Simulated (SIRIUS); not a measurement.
# HfSeS (P3m1) in SIRIUS: equation of state

Aim: energy against volume of HfSeS in PBEsol, for its equilibrium volume and stiffness.

All numbers are computed with SIRIUS 7.12.0; they aren't measurements. Logs are shortened: lines on timing, memory, paths and dates and some standing lists are left out, and cuts for length are marked. The log counts tension as positive stress, the text compression.

**1. The crystal as given**

Symmetry: P3m1, No. 156, trigonal system. The conventional cell has a = 3.702 Å, b = 3.702 Å, c = 6.283 Å, α = 90.00°, β = 90.00°, γ = 120.00°. Hf (site symmetry 3m) has 3 S at 2.54 Å and 3 Se at 2.67 Å as nearest neighbours. Around Se (site symmetry 3m) lie 3 Hf at 2.67 Å. S (site symmetry 3m) has 3 Hf at 2.54 Å as nearest neighbours.

The cell comes from a database or a generator and needn't be the stable form of this composition.

**2. Equation of state, PBEsol, 23.37 Å³/atom (volume scaled by 0.94)**

File sirius.json:

```json
{
  "control": {
    "processing_unit": "cpu",
    "std_evp_solver_name": "lapack",
    "gen_evp_solver_name": "lapack",
    "verbosity": 2,
    "print_forces": false,
    "ortho_rf": true,
    "use_second_variation": true,
    "rmt_max": 3.0,
    "num_bands_to_print": 24,
    "save_wf": true
  },
  "parameters": {
    "electronic_structure_method": "full_potential_lapwlo",
    "xc_functionals": ["XC_GGA_X_PBE_SOL", "XC_GGA_C_PBE_SOL"],
    "core_relativity": "dirac",
    "valence_relativity": "iora",
    "num_fv_states": 42,
    "smearing": "fermi_dirac",
    "smearing_width": 0.0018374661,
    "pw_cutoff": 20,
    "gk_cutoff": 3.75,
    "lmax_apw": 11,
    "lmax_rho": 8,
    "lmax_pot": 8,
    "num_mag_dims": 0,
    "auto_rmt": 0,
    "ngridk": [8, 8, 5],
    "shiftk": [0, 0, 0],
    "num_dft_iter": 80,
    "energy_tol": 1e-07,
    "density_tol": 1e-05,
    "use_symmetry": true
  },
  "settings": {"tol_ne": 1e-10},
  "iterative_solver": {"type": "exact"},
  "mixer": {"type": "anderson", "beta": 0.5, "max_history": 8},
  "unit_cell": {
    "lattice_vectors": [[6.8530307675, 0.0, 0.0], [-3.4265153838, 5.9348987377, 0.0], [0.0, 0.0, 11.6310706364]],
    "atom_types": ["Hf", "S", "Se"],
    "atom_files": {"Hf": "Hf.json", "S": "S.json", "Se": "Se.json"},
    "atoms": {
      "Hf": [[0.0, 0.0, 0.98812109]],
      "S": [[0.6666666667, 0.3333333333, 0.76939465]],
      "Se": [[0.3333333333, 0.6666666667, 0.24248426]]
    }
  }
}
```

File Hf.json:

```json
{
  "name": "hafnium",
  "symbol": "Hf",
  "number": 72,
  "mass": 178.49,
  "rmin": 1e-06,
  "rmt": 2.48,
  "nrmt": 800,
[... 22 lines left out ...]
    },
    {"l": 1, "basis": [{"enu": -1.103, "dme": 1, "n": 5, "auto": 1}, {"enu": 0.1, "dme": 0, "n": 0, "auto": 0}]},
    {"l": 1, "basis": [{"enu": 0.1, "dme": 0, "n": 0, "auto": 0}, {"enu": 3.0917, "dme": 0, "n": 0, "auto": 0}]},
    {"l": 2, "basis": [{"enu": 0.1, "dme": 0, "n": 0, "auto": 0}, {"enu": 0.1, "dme": 1, "n": 0, "auto": 0}]},
    {"l": 2, "basis": [{"enu": 0.1, "dme": 1, "n": 0, "auto": 0}, {"enu": 0.1, "dme": 2, "n": 0, "auto": 0}]},
    {"l": 2, "basis": [{"enu": 0.1, "dme": 0, "n": 0, "auto": 0}, {"enu": 2.6364, "dme": 0, "n": 0, "auto": 0}]},
    {"l": 3, "basis": [{"enu": 0.1, "dme": 0, "n": 0, "auto": 0}, {"enu": 0.1, "dme": 1, "n": 0, "auto": 0}]},
    {
      "l": 3,
      "basis": [{"enu": -0.4273, "dme": 0, "n": 4, "auto": 1}, {"enu": -0.4273, "dme": 1, "n": 4, "auto": 1}]
    },
    {"l": 3, "basis": [{"enu": -0.4273, "dme": 1, "n": 4, "auto": 1}, {"enu": 0.1, "dme": 0, "n": 0, "auto": 0}]},
    {"l": 3, "basis": [{"enu": 0.1, "dme": 0, "n": 0, "auto": 0}, {"enu": 3.8721, "dme": 0, "n": 0, "auto": 0}]},
    {"l": 4, "basis": [{"enu": 0.1, "dme": 0, "n": 0, "auto": 0}, {"enu": 0.1, "dme": 1, "n": 0, "auto": 0}]},
    {"l": 4, "basis": [{"enu": 0.1, "dme": 0, "n": 0, "auto": 0}, {"enu": 3.2217, "dme": 0, "n": 0, "auto": 0}]}
  ],
  "free_atom": [... radial grid and density of the free atom, the start of the SCF ...]
}
```

File S.json:

```json
{
  "name": "sulphur",
  "symbol": "S",
  "number": 16,
  "mass": 32.065,
  "rmin": 1e-06,
  "rmt": 2.15,
  "nrmt": 800,
  "rinf": 13.52,
  "core": "1s",
  "valence": [
    {"basis": [{"enu": 0.0, "dme": 0, "n": 0, "auto": 0}, {"enu": 0.0, "dme": 1, "n": 0, "auto": 0}]},
    {"l": 0, "n": 1, "basis": [{"enu": -0.0366, "dme": 0, "n": 0, "auto": 0}]},
    {"l": 1, "n": 2, "basis": [{"enu": 0.1, "dme": 0, "n": 0, "auto": 0}]},
    {"l": 2, "n": 3, "basis": [{"enu": 0.1, "dme": 0, "n": 0, "auto": 0}]},
    {"l": 3, "n": 4, "basis": [{"enu": 0.1, "dme": 0, "n": 0, "auto": 0}]}
  ],
  "lo": [
    {
      "l": 0,
      "basis": [{"enu": -0.0366, "dme": 0, "n": 0, "auto": 0}, {"enu": -0.0366, "dme": 1, "n": 0, "auto": 0}]
    },
    {
      "l": 0,
      "basis": [{"enu": -0.0366, "dme": 1, "n": 0, "auto": 0}, {"enu": -0.0366, "dme": 2, "n": 0, "auto": 0}]
    },
    {
      "l": 0,
      "basis": [{"enu": -7.3763, "dme": 0, "n": 2, "auto": 1}, {"enu": -7.3763, "dme": 1, "n": 2, "auto": 1}]
    },
    {
      "l": 0,
      "basis": [{"enu": -0.0366, "dme": 0, "n": 0, "auto": 0}, {"enu": 2.5594, "dme": 0, "n": 0, "auto": 0}]
    },
    {"l": 1, "basis": [{"enu": 0.1, "dme": 0, "n": 0, "auto": 0}, {"enu": 0.1, "dme": 1, "n": 0, "auto": 0}]},
    {
      "l": 1,
      "basis": [{"enu": -5.3882, "dme": 0, "n": 2, "auto": 1}, {"enu": -5.3882, "dme": 1, "n": 2, "auto": 1}]
    },
    {"l": 1, "basis": [{"enu": -5.3882, "dme": 1, "n": 2, "auto": 1}, {"enu": 0.1, "dme": 0, "n": 0, "auto": 0}]},
    {"l": 1, "basis": [{"enu": 0.1, "dme": 0, "n": 0, "auto": 0}, {"enu": 4.0805, "dme": 0, "n": 0, "auto": 0}]},
    {"l": 2, "basis": [{"enu": 0.1, "dme": 0, "n": 0, "auto": 0}, {"enu": 0.1, "dme": 1, "n": 0, "auto": 0}]},
    {"l": 2, "basis": [{"enu": 0.1, "dme": 1, "n": 0, "auto": 0}, {"enu": 0.1, "dme": 2, "n": 0, "auto": 0}]},
    {"l": 2, "basis": [{"enu": 0.1, "dme": 0, "n": 0, "auto": 0}, {"enu": 3.4748, "dme": 0, "n": 0, "auto": 0}]},
    {"l": 3, "basis": [{"enu": 0.1, "dme": 0, "n": 0, "auto": 0}, {"enu": 0.1, "dme": 1, "n": 0, "auto": 0}]}
  ],
  "free_atom": [... radial grid and density of the free atom, the start of the SCF ...]
}
```

File Se.json:

```json
{
  "name": "selenium",
  "symbol": "Se",
  "number": 34,
  "mass": 78.96,
  "rmin": 1e-06,
  "rmt": 2.24,
  "nrmt": 800,
  "rinf": 13.6,
  "core": "1s2s2p",
[... 19 lines left out ...]
    },
    {
      "l": 0,
      "basis": [{"enu": -0.0483, "dme": 0, "n": 0, "auto": 0}, {"enu": 2.3432, "dme": 0, "n": 0, "auto": 0}]
    },
    {"l": 1, "basis": [{"enu": 0.1, "dme": 0, "n": 0, "auto": 0}, {"enu": 0.1, "dme": 1, "n": 0, "auto": 0}]},
    {
      "l": 1,
      "basis": [{"enu": -5.2606, "dme": 0, "n": 3, "auto": 1}, {"enu": -5.2606, "dme": 1, "n": 3, "auto": 1}]
    },
    {"l": 1, "basis": [{"enu": -5.2606, "dme": 1, "n": 3, "auto": 1}, {"enu": 0.1, "dme": 0, "n": 0, "auto": 0}]},
    {"l": 1, "basis": [{"enu": 0.1, "dme": 0, "n": 0, "auto": 0}, {"enu": 3.7671, "dme": 0, "n": 0, "auto": 0}]},
    {"l": 2, "basis": [{"enu": 0.1, "dme": 0, "n": 0, "auto": 0}, {"enu": 0.1, "dme": 1, "n": 0, "auto": 0}]},
    {
      "l": 2,
      "basis": [{"enu": -1.6195, "dme": 0, "n": 3, "auto": 1}, {"enu": -1.6195, "dme": 1, "n": 3, "auto": 1}]
    },
    {"l": 2, "basis": [{"enu": -1.6195, "dme": 1, "n": 3, "auto": 1}, {"enu": 0.1, "dme": 0, "n": 0, "auto": 0}]},
    {"l": 2, "basis": [{"enu": 0.1, "dme": 0, "n": 0, "auto": 0}, {"enu": 4.2454, "dme": 0, "n": 0, "auto": 0}]},
    {"l": 3, "basis": [{"enu": 0.1, "dme": 0, "n": 0, "auto": 0}, {"enu": 0.1, "dme": 1, "n": 0, "auto": 0}]},
    {"l": 3, "basis": [{"enu": 0.1, "dme": 0, "n": 0, "auto": 0}, {"enu": 3.5678, "dme": 0, "n": 0, "auto": 0}]}
  ],
  "free_atom": [... radial grid and density of the free atom, the start of the SCF ...]
}
```

File sirius_start.json:

```json
{
  "control": {
    "processing_unit": "cpu",
    "std_evp_solver_name": "lapack",
    "gen_evp_solver_name": "lapack",
    "verbosity": 1,
    "print_forces": false,
    "ortho_rf": true,
    "use_second_variation": true,
    "rmt_max": 3.0,
    "num_bands_to_print": 24,
    "save_wf": false
  },
  "parameters": {
    "electronic_structure_method": "full_potential_lapwlo",
    "xc_functionals": ["XC_LDA_X", "XC_LDA_C_PW"],
    "core_relativity": "dirac",
    "valence_relativity": "iora",
    "num_fv_states": 42,
    "smearing": "fermi_dirac",
    "smearing_width": 0.0055123983,
    "pw_cutoff": 20,
    "gk_cutoff": 3.0,
    "lmax_apw": 11,
    "lmax_rho": 8,
    "lmax_pot": 8,
    "num_mag_dims": 0,
    "auto_rmt": 0,
    "ngridk": [3, 3, 2],
    "shiftk": [0, 0, 0],
    "num_dft_iter": 30,
    "energy_tol": 0.01,
    "density_tol": 0.05,
    "use_symmetry": true
  },
  "settings": {"tol_ne": 1e-10},
  "iterative_solver": {"type": "exact"},
  "mixer": {"type": "anderson", "beta": 0.5, "max_history": 8},
  "unit_cell": {
    "lattice_vectors": [[6.8530307675, 0.0, 0.0], [-3.4265153838, 5.9348987377, 0.0], [0.0, 0.0, 11.6310706364]],
    "atom_types": ["Hf", "S", "Se"],
    "atom_files": {"Hf": "Hf.json", "S": "S.json", "Se": "Se.json"},
    "atoms": {
      "Hf": [[0.0, 0.0, 0.98812109]],
      "S": [[0.6666666667, 0.3333333333, 0.76939465]],
      "Se": [[0.3333333333, 0.6666666667, 0.24248426]]
    }
  }
}
```

Potentials or basis: all-electron FP-LAPW, apw+lo standard.

On the command line:

```sh
OMP_NUM_THREADS=1 sirius.scf --input=sirius_start.json --output=start.json
OMP_NUM_THREADS=1 sirius.scf --input=sirius.json --output=output.json --task=1
```

What it wrote:

```text
[info] SIRIUS version : 7.12.0
[info] number of MPI ranks           : 1
[info] MPI grid                      : 1 1
[info] maximum number of OMP threads : 1
[fft] FFT context for density and potential
[fft] =====================================
[fft]   plane wave cutoff                     : 20
[fft]   grid size                             : 48 48 80   total : 184320
[fft]   grid limits                           : -23 24   -23 24   -39 40
[fft]   number of G-vectors within the cutoff : 63759
[fft]   number of G-shells                    : 3164
[fft] FFT context for coarse grid
[fft] =====================================
[fft]   plane wave cutoff                     : 7.5
[fft]   grid size                             : 20 20 30   total : 12000
[fft]   grid limits                           : -9 10   -9 10   -14 15
[fft]   number of G-vectors within the cutoff : 3369
[fft]   number of G-shells                    : 218
[unit cell] lattice vectors
[unit cell]   a1 :       6.8530307675      0.0000000000      0.0000000000
[unit cell]   a2 :      -3.4265153838      5.9348987377      0.0000000000
[unit cell]   a3 :       0.0000000000      0.0000000000     11.6310706364
[unit cell] reciprocal lattice vectors
[unit cell]   b1 :       0.9168476723      0.5293422504     -0.0000000000
[unit cell]   b2 :       0.0000000000      1.0586845008      0.0000000000
[unit cell]   b3 :       0.0000000000     -0.0000000000      0.5402069598
[unit cell] unit cell volume :       473.05941264 [a.u.^3]
[unit cell] 1/sqrt(omega)    :         0.04597716
[unit cell] MT volume        :       152.60094049 (32.26%)
[unit cell] IT volume        :       320.45847214 (67.74%)
[unit cell] number of atom types : 3
[unit cell] type id : 0 symbol : Hf mt_radius :   2.480000 num_atoms : 1
[unit cell] type id : 1 symbol :  S mt_radius :   2.150000 num_atoms : 1
[unit cell] type id : 2 symbol : Se mt_radius :   2.240000 num_atoms : 1
[unit cell] total number of atoms : 3
[... 494 lines left out ...]
[diagonalize] ik:   38   -7.417210   -7.328011   -5.309007   -5.308630   -5.308630   -5.199831   -5.199779   -5.199779   -2.090409   -1.540846   -1.540835   -1.540529   -1.540501   -1.540485   -0.942856   -0.940080   -0.939718   -0.266623   -0.264778   -0.251559   -0.251416   -0.251235   -0.251185   -0.250673
[diagonalize] ik:   39   -7.417210   -7.328011   -5.309007   -5.308630   -5.308630   -5.199831   -5.199779   -5.199778   -2.090383   -1.540844   -1.540831   -1.540522   -1.540494   -1.540483   -0.942904   -0.940747   -0.939814   -0.264308   -0.262693   -0.251534   -0.251388   -0.251362   -0.251205   -0.250614
[generate_core_charge_density] atom class : 0
[generate_core_charge_density]   n,l,k : 1 0 1  energy :       -2394.88096808
[generate_core_charge_density]   n,l,k : 2 0 1  energy :        -409.02367141
[generate_core_charge_density]   n,l,k : 2 1 1  energy :        -390.64090643
[generate_core_charge_density]   n,l,k : 2 1 2  energy :        -346.86077262
[generate_core_charge_density]   n,l,k : 3 0 1  energy :         -92.90415195
[generate_core_charge_density]   n,l,k : 3 1 1  energy :         -84.75672545
[generate_core_charge_density]   n,l,k : 3 1 2  energy :         -75.37517840
[generate_core_charge_density]   n,l,k : 3 2 2  energy :         -61.58461617
[generate_core_charge_density]   n,l,k : 3 2 3  energy :         -59.53794456
[generate_core_charge_density]   n,l,k : 4 0 1  energy :         -18.41293216
[generate_core_charge_density]   n,l,k : 4 1 1  energy :         -15.07663700
[... 38 lines left out ...]
[find] valence_eval_sum               :    -121.02841084
[find] core_eval_sum                  :  -10746.75706915
[find] kinetic energy                 :   19767.68583451
[find] enuc                           :  -22227.85119060
[find] <rho|V^{XC}>                   :    -548.12859118
[find] <rho|E^{XC}>                   :    -416.74253173
[find] <mag|B^{XC}>                   :       0.00000000
[find] <rho|V^{H}>                    :  -30087.34272325
[find] smearing (-TS)                 :      -0.00000287
[find] SCF correction                 :      -0.00000662
[find] Total energy                   :  -17920.57925607 (Ha),  -35841.15851213 (Ry)
[find] Free energy (E-TS)             :  -17920.57925894 (Ha),  -35841.15851788 (Ry)
[find] band gap (eV)                  :       0.59837281
[find] Efermi                         :       0.20422670
[find] iteration : 9, RMS (target) : 7.0260e-06 (1.0000e-05) , energy difference (target) : 2.7892e-08 (1.0000e-07)
[find] converged after 10 SCF iterations!
[find] Charges and magnetic moments
[find] --------------------------------------------------------------------------------
[find] atom      charge    core leakage
[find] --------------------------------------------------------------------------------
[find]    0   69.646920    3.914062e-06
[find]    1   14.472713    0.000000e+00
[find]    2   32.131943    0.000000e+00
[find] total core leakage    : 3.91406174e-06
[find] interstitial charge   : 5.748416
[find] total charge          : 121.999993
[find] Energy
[find] --------------------------------------------------------------------------------
[find] valence_eval_sum               :    -121.02841084
[find] core_eval_sum                  :  -10746.75706915
[find] kinetic energy                 :   19767.68583451
[find] enuc                           :  -22227.85119060
[find] <rho|V^{XC}>                   :    -548.12859118
[find] <rho|E^{XC}>                   :    -416.74253173
[find] <mag|B^{XC}>                   :       0.00000000
[find] <rho|V^{H}>                    :  -30087.34272325
[find] smearing (-TS)                 :      -0.00000287
[find] SCF correction                 :      -0.00000662
[find] Total energy                   :  -17920.57925607 (Ha),  -35841.15851213 (Ry)
[find] Free energy (E-TS)             :  -17920.57925894 (Ha),  -35841.15851788 (Ry)
[find] band gap (eV)                  :       0.59837281
[find] Efermi                         :       0.20422670
```

Run time: 4.6 min. Hardware: 1 thread of Arm Neoverse V1, shared host; peak memory 0.82 GiB.

What came out:

| Item | Value |
| --- | --- |
| Free energy | -487643.8040 eV |
| Band gap on the k mesh | 0.60 eV, indirect (least direct gap 1.49 eV) |
| All electrons inside the program's atomic spheres | Hf 69.65; Se 32.13; S 14.47 (radii Hf 2.48, S 2.15, Se 2.24 bohr) |

Caveat: spin-orbit coupling is left out, which moves the levels of the heavy elements; an odd mesh through Γ misses points on the zone boundary, where band edges often lie; this functional lacks dispersion, which binds the layers, so the pressure and a relaxed spacing across them are unreliable.

[end of part 1 of 3]
